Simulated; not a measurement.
# InTe (Fm-3m): notebook

The runs below take InTe through single point, equation of state, with exchange-only PBE.

Everything below comes from runs of the program. Logs are shortened: lines on timing, memory, paths and dates and some standing lists are left out, and cuts for length are marked.

**1. Starting point**

It takes space group Fm-3m (No. 225, cubic). The conventional cell has a = 6.160 Å, b = 6.160 Å, c = 6.160 Å, α = 90.00°, β = 90.00°, γ = 90.00°. Around Te (site symmetry m-3m) lie 6 In at 3.08 Å. In (site symmetry m-3m) is surrounded by 6 Te at 3.08 Å.

**2. Single point, exchange-only PBE, 27.47 Å³/atom (volume scaled by 0.94)**

input.yaml reads:

```yaml
crystal:
  lattice:
    - [0.0, 3.0171252148, 3.0171252148]
    - [3.0171252148, 0.0, 3.0171252148]
    - [3.0171252148, 3.0171252148, 0.0]
  atoms:
    - { symbol: Te, position: [0.5, 0.5, 0.5] }
    - { symbol: In, position: [0.0, 0.0, 0.0] }
hamiltonian:
  xc: { exchange: pbe, correlation: none }
  pseudopotentials: { kind: paw }
kpoints:
  mp_grid: { grid: [8, 8, 8] }
scf:
  occupations: { method: fermi_dirac, width: 0.05 }
output:
  forces: true
  stress: true
  eigenvalues: true
  write_density: true
  write_potential: true
  elf: true
  volumetric_format: npy
```

Potentials or basis: built-in PAW.

Started as:

```bash
$ dft run input.yaml --threads 2 --pin off --max-ram 5120MiB --backend cpu --events-out ev --progress --plain --runs-dir out
```

The log of the run:

```text
Warning: RAYON_NUM_THREADS=2 ignored (pool sized by the plan → 2); use --threads N
Engine: dft, aarch64-unknown-linux-gnu
Pseudopotentials: kind: paw
Pseudopotential: Te, paw, valence charge 16, recommended cutoff 420 eV (normal), Te.paw
Pseudopotential: In, paw, valence charge 13, recommended cutoff 420 eV (normal), In.paw
Functional definition: unnamed
  exchange = pbe_x
  correlation = 0
Crystal: 2 atoms, lattice volume = 54.930 Å³
Basis set: ecut = 420 eV, 1067 PW (Γ), exchange–correlation on 60×60×60 points (8 copies of the dense FFT grid, shifted against one another)
Bands: 19, of which v1, the nominal top of the filled ones, is band 15 counted from 1 (14 counted from 0)
Symmetry: 48 space group operations
Space group: Fm-3m (ITA 225), of the structure as read, at distance tolerance 3.8e-5 Å
k-points: 29 of 512
Non-local potential: Te, projectors of the file, l = 0: 2, l = 1: 2, l = 2: 2, l = 3: 2
Non-local potential: In, projectors of the file, l = 0: 2, l = 1: 2, l = 2: 2, l = 3: 2
PAW form: soft (Blöchl's): semilocal exchange-correlation on the pseudo side does not see the compensation charge
PAW frozen core: Te, regenerated for the run's functional, and the local potential with it (the file was generated under x = pbe(κ = 0.804, μ = 0.2195149727645171), c = pbe(β = 0.06672455060314922))
PAW frozen core: In, regenerated for the run's functional, and the local potential with it (the file was generated under x = pbe(κ = 0.804, μ = 0.2195149727645171), c = pbe(β = 0.06672455060314922))
PAW one-centre angular grid: Te, 590 points (default); XC on 64 Gauss nodes
PAW one-centre angular grid: In, 590 points (default); XC on 64 Gauss nodes
Initial density: superposition of atomic densities (neutral atoms: chi_scale 0, normalization atom), corrected by the library's trained network
Initial wavefunctions: pseudopotential atomic-orbital guess
Functional: x = pbe(κ = 0.804, μ = 0.2195149727645171), c = none
SCF iter   1: F=—  HF=-12429.608926 eV  |F-HF|=—  |Δ(HF+E_count)|=         —  Δρ=6.58e-3  dr2=1.66e-2  ethr=1.77e-3  ⟨swp⟩=6.3  Hψ=2920  notcnv=0
preconditioner: auto → none  [insulator: Δε(μ)=0.131 eV  Ē_g=14.594 eV  σ=0.050 eV  W_gap=0.54  n_scr=14 (ndim 8)  ℏωp=21.8 eV  f_vac=0.006  D(μ)=1.23/eV (n_scr^D=8)  ε∞_Penn≈3.2]
SCF iter   2: F=—  HF=-12429.600517 eV  |F-HF|=—  |Δ(HF+E_count)|=   8.41e-3  Δρ=1.79e-3  dr2=1.37e-3  ethr=5.72e-5  ⟨swp⟩=2.0  Hψ=1189  notcnv=0
SCF iter   3: F=—  HF=-12429.600113 eV  |F-HF|=—  |Δ(HF+E_count)|=   4.05e-4  Δρ=7.09e-4  dr2=2.87e-4  ethr=4.73e-6  ⟨swp⟩=2.0  Hψ=970  notcnv=0
SCF iter   4: F=—  HF=-12429.600086 eV  |F-HF|=—  |Δ(HF+E_count)|=   2.70e-5  Δρ=1.28e-4  dr2=8.07e-6  ethr=9.90e-7  ⟨swp⟩=2.2  Hψ=689  notcnv=0
SCF iter   5: F=—  HF=-12429.600089 eV  |F-HF|=—  |Δ(HF+E_count)|=   3.63e-6  Δρ=2.56e-5  dr2=1.65e-7  ethr=2.78e-8  ⟨swp⟩=2.0  Hψ=683  notcnv=0
SCF iter   6: F=-12429.600090 eV  HF=-12429.600090 eV  |F-HF|=3.14e-8  |Δ(HF+E_count)|=   4.18e-7  Δρ=7.47e-6  dr2=1.37e-8  ethr=3.45e-10  ⟨swp⟩=10.4  Hψ=4127  notcnv=0
SCF 1 converged in 6 iterations: F = -12429.600090 eV  dr2 = 1.37e-8
SCF converged after 6 iterations
Free energy (F): -12429.600090 eV
Harris-Foulkes:  -12429.600090 eV  (|F-HF|=3.14e-8)
Internal energy: -12429.590282 eV  (E = F + TS)
E sigma→0 (E₀):  -12429.595186 eV
Entropy (-TS):   -0.009807 eV (-4.904 meV/atom)
Fermi energy:    12.550028 eV
--- Per-component energies (eV) ---
  E_band       = -204.185767
  E_kinetic    = 426.820251
  E_local      = -2219.235225  (includes V_loc(G=0)·N_el)
  E_nonlocal   = 47.509025
  E_hartree    = 1188.665551
  E_xc         = -313.545817
  E_vxc        = -185.088792  (∫ρ·V_xc dr)
  E_paw        = -8694.193128  (= ΣΔE_a)
  E_vpaw       = -651.521462  (= ΣTr[D̂ρ^β])
  E_aug_tail   = -0.000167  (compensation charges beyond the density's cutoff)
  E_ewald      = -2865.843956
  E_core_change = 0.233184  (= ΣΔE_core)
  E_smearing   = -0.009807  (= −TS)
  E_closure    = -0.000000  (closes the sum)
  Σ components = -12429.600090   (vs F -12429.600090, Δ=0.00e0)
--- Forces (eV/Å), atoms counted from 1 ---
  atom   1  Te     0.00000000    -0.00000000     0.00000000
  atom   2  In    -0.00000000    -0.00000000    -0.00000000
  max |Σ_I F_I| component: 3.77e-29 eV/Å
--- Stress (GPa, compression-positive) ---
       17.503257       0.000000      -0.000000
        0.000000      17.503257       0.000000
       -0.000000      -0.000000      17.503257
  P = ⅓ Tr σ = 17.5033 GPa (175.033 kbar)
--- Band table (eV; the first three rows and the last of 29) ---
  k-point 0: bands = ["-24.4372", "-24.4372", "-24.4313", "-24.4313", "-24.4313", "-2.3146", "-2.3146", "-2.2902", "-2.2902", "-2.2902", "-0.6453", "10.4421", "10.6411", "10.6411", "10.6411", "17.8666", "17.8666", "17.8666", "18.1498"]
  k-point 1: bands = ["-24.4371", "-24.4371", "-24.4312", "-24.4311", "-24.4311", "-2.3205", "-2.3205", "-2.2905", "-2.2860", "-2.2860", "-0.5037", "8.7223", "10.6692", "10.6692", "12.1563", "16.8415", "16.9288", "16.9288", "18.3104"]
  k-point 2: bands = ["-24.4369", "-24.4369", "-24.4309", "-24.4306", "-24.4306", "-2.3367", "-2.3367", "-2.2918", "-2.2739", "-2.2739", "-0.1098", "6.9880", "10.7594", "10.7594", "13.2078", "15.6455", "15.6455", "15.7559", "18.7562"]
  k-point 28: bands = ["-24.4375", "-24.4363", "-24.4304", "-24.4304", "-24.4289", "-2.5112", "-2.3291", "-2.2783", "-2.2783", "-2.2374", "1.4089", "6.6335", "7.6889", "7.6889", "12.8084", "15.0828", "17.9785", "17.9785", "20.9467"]
```

Wall time 1.2 s (2 threads of Arm Neoverse V2, shared host); peak memory 0.33 GiB.

What came out:

- Free energy: -12429.6001 eV
- Pressure: 17.5 GPa
- Band gap on the k mesh: none (metal or under the smearing width)

Caveat: the PAW data sets come from PBE, with cores solved anew for the run's functional, which leaves a small shift of forces and pressure.

**3. Single point, exchange-only PBE, 28.05 Å³/atom (volume scaled by 0.96)**

input.yaml reads:

```yaml
crystal:
  lattice:
    - [0.0, 3.0383732756, 3.0383732756]
    - [3.0383732756, 0.0, 3.0383732756]
    - [3.0383732756, 3.0383732756, 0.0]
  atoms:
    - { symbol: Te, position: [0.5, 0.5, 0.5] }
    - { symbol: In, position: [0.0, 0.0, 0.0] }
hamiltonian:
  xc: { exchange: pbe, correlation: none }
  pseudopotentials: { kind: paw }
kpoints:
  mp_grid: { grid: [8, 8, 8] }
scf:
  occupations: { method: fermi_dirac, width: 0.05 }
output:
  forces: true
  stress: true
  eigenvalues: true
```

Potentials or basis: built-in PAW.

Started as:

```bash
$ dft run input.yaml --threads 2 --pin off --max-ram 5120MiB --backend cpu --events-out ev --progress --plain --runs-dir out
```

Run time: 0.93 s. Hardware: 2 threads of Arm Neoverse V2, shared host; peak memory 0.32 GiB.

It converged, with:

| Quantity | Value |
| --- | --- |
| Free energy | -12429.7210 eV |
| Pressure | 15.7 GPa |
| Band gap on the k mesh | none (metal or under the smearing width) |

Caveat: the PAW data sets come from PBE, with cores solved anew for the run's functional, which leaves a small shift of forces and pressure.

**4. Single point, exchange-only PBE, 28.63 Å³/atom (volume scaled by 0.98)**

input.yaml: that of step 3 with these lines changed.

```diff
@@ -2,5 +2,5 @@
   lattice:
-    - [0.0, 3.0383732756, 3.0383732756]
-    - [3.0383732756, 0.0, 3.0383732756]
-    - [3.0383732756, 3.0383732756, 0.0]
+    - [0.0, 3.0593282362, 3.0593282362]
+    - [3.0593282362, 0.0, 3.0593282362]
+    - [3.0593282362, 3.0593282362, 0.0]
   atoms:
@@ -19 +19,5 @@
   eigenvalues: true
+  write_density: true
+  write_potential: true
+  elf: true
+  volumetric_format: npy
```

Started as:

```bash
$ dft run input.yaml --threads 2 --pin off --max-ram 5120MiB --backend cpu --events-out ev --progress --plain --runs-dir out
```

It took 1.2 s on 2 threads of Arm Neoverse V2, shared host; peak memory 0.33 GiB.

The run converged. Its results:

| Property | Result |
| --- | --- |
| Free energy | -12429.8292 eV |
| Pressure | 14.0 GPa |
| Band gap on the k mesh | none (metal or under the smearing width) |

Caveat: the PAW data sets come from PBE, with cores solved anew for the run's functional, which leaves a small shift of forces and pressure.

**5. Single point, exchange-only PBE, 29.22 Å³/atom**

input.yaml reads:

```yaml
crystal:
  lattice:
    - [0.0, 3.08, 3.08]
    - [3.08, 0.0, 3.08]
    - [3.08, 3.08, 0.0]
  atoms:
    - { symbol: Te, position: [0.5, 0.5, 0.5] }
    - { symbol: In, position: [0.0, 0.0, 0.0] }
hamiltonian:
  xc: { exchange: pbe, correlation: none }
  pseudopotentials: { kind: paw }
kpoints:
  mp_grid: { grid: [8, 8, 8] }
scf:
  occupations: { method: fermi_dirac, width: 0.05 }
output:
  forces: true
  stress: true
  eigenvalues: true
```

Started as:

```bash
$ dft run input.yaml --threads 2 --pin off --max-ram 5120MiB --backend cpu --events-out ev --progress --plain --runs-dir out
```

It took 1 s on 2 threads of Arm Neoverse V2, shared host; peak memory 0.33 GiB.

It converged, with:

```
Free energy            : -12429.9261 eV
Pressure               : 12.5 GPa
Band gap on the k mesh : none (metal or under the smearing width)
```

Caveat: the PAW data sets come from PBE, with cores solved anew for the run's functional, which leaves a small shift of forces and pressure.

**6. Single point, exchange-only PBE, 29.80 Å³/atom (volume scaled by 1.02)**

input.yaml: that of step 5 with these lines changed.

```diff
@@ -2,5 +2,5 @@
   lattice:
-    - [0.0, 3.08, 3.08]
-    - [3.08, 0.0, 3.08]
-    - [3.08, 3.08, 0.0]
+    - [0.0, 3.1003979454, 3.1003979454]
+    - [3.1003979454, 0.0, 3.1003979454]
+    - [3.1003979454, 3.1003979454, 0.0]
   atoms:
@@ -19 +19,5 @@
   eigenvalues: true
+  write_density: true
+  write_potential: true
+  elf: true
+  volumetric_format: npy
```

Potentials or basis: built-in PAW.

Started as:

```bash
$ dft run input.yaml --threads 2 --pin off --max-ram 5120MiB --backend cpu --events-out ev --progress --plain --runs-dir out
```

Run time: 1.4 s. Hardware: 2 threads of Arm Neoverse V2, shared host; peak memory 0.33 GiB.

Results (log left out):

```yaml
Free_energy: -12430.0126 eV
Pressure: 11.2 GPa
Band_gap_on_the_k_mesh: none (metal or under the smearing width)
```

Caveat: the PAW data sets come from PBE, with cores solved anew for the run's functional, which leaves a small shift of forces and pressure.

**7. Single point, exchange-only PBE, 30.39 Å³/atom (volume scaled by 1.04)**

input.yaml reads:

```yaml
crystal:
  lattice:
    - [0.0, 3.1205309638, 3.1205309638]
    - [3.1205309638, 0.0, 3.1205309638]
    - [3.1205309638, 3.1205309638, 0.0]
  atoms:
    - { symbol: Te, position: [0.5, 0.5, 0.5] }
    - { symbol: In, position: [0.0, 0.0, 0.0] }
hamiltonian:
  xc: { exchange: pbe, correlation: none }
  pseudopotentials: { kind: paw }
kpoints:
  mp_grid: { grid: [8, 8, 8] }
scf:
  occupations: { method: fermi_dirac, width: 0.05 }
output:
  forces: true
  stress: true
  eigenvalues: true
```

Started as:

```bash
$ dft run input.yaml --threads 2 --pin off --max-ram 5120MiB --backend cpu --events-out ev --progress --plain --runs-dir out
```

It took 1.1 s on 2 threads of Arm Neoverse V2, shared host; peak memory 0.33 GiB.

The run converged. Its results:

```yaml
Free_energy: -12430.0898 eV
Pressure: 10.0 GPa
Band_gap_on_the_k_mesh: none (metal or under the smearing width)
```

Caveat: the PAW data sets come from PBE, with cores solved anew for the run's functional, which leaves a small shift of forces and pressure.

**8. Single point, exchange-only PBE, 30.97 Å³/atom (volume scaled by 1.06)**

input.yaml: that of step 7 with these lines changed.

```diff
@@ -2,5 +2,5 @@
   lattice:
-    - [0.0, 3.1205309638, 3.1205309638]
-    - [3.1205309638, 0.0, 3.1205309638]
-    - [3.1205309638, 3.1205309638, 0.0]
+    - [0.0, 3.1404074931, 3.1404074931]
+    - [3.1404074931, 0.0, 3.1404074931]
+    - [3.1404074931, 3.1404074931, 0.0]
   atoms:
```

Started as:

```bash
$ dft run input.yaml --threads 2 --pin off --max-ram 5120MiB --backend cpu --events-out ev --progress --plain --runs-dir out
```

It took 1.1 s on 2 threads of Arm Neoverse V2, shared host; peak memory 0.33 GiB.

Results (log left out):

* Free energy: -12430.1584 eV
* Pressure: 8.9 GPa
* Band gap on the k mesh: none (metal or under the smearing width)

Caveat: the PAW data sets come from PBE, with cores solved anew for the run's functional, which leaves a small shift of forces and pressure.

**9. Equation of state, exchange-only PBE**

Potentials or basis: built-in PAW.

This step only gathers the single runs of the series.

Results:

```yaml
Equilibrium_volume: outside the volumes run
```

Energy against volume, from the lowest point:
```csv
volume (Å³/atom),energy (meV/atom)
27.465,279.15
28.049,218.70
28.634,164.58
29.218,116.14
29.802,72.88
30.387,34.30
30.971,0.00
```

Caveat: the potentials were made for another functional, which shifts forces and pressure. The run has no spin-orbit coupling, so splittings on Te are missing.
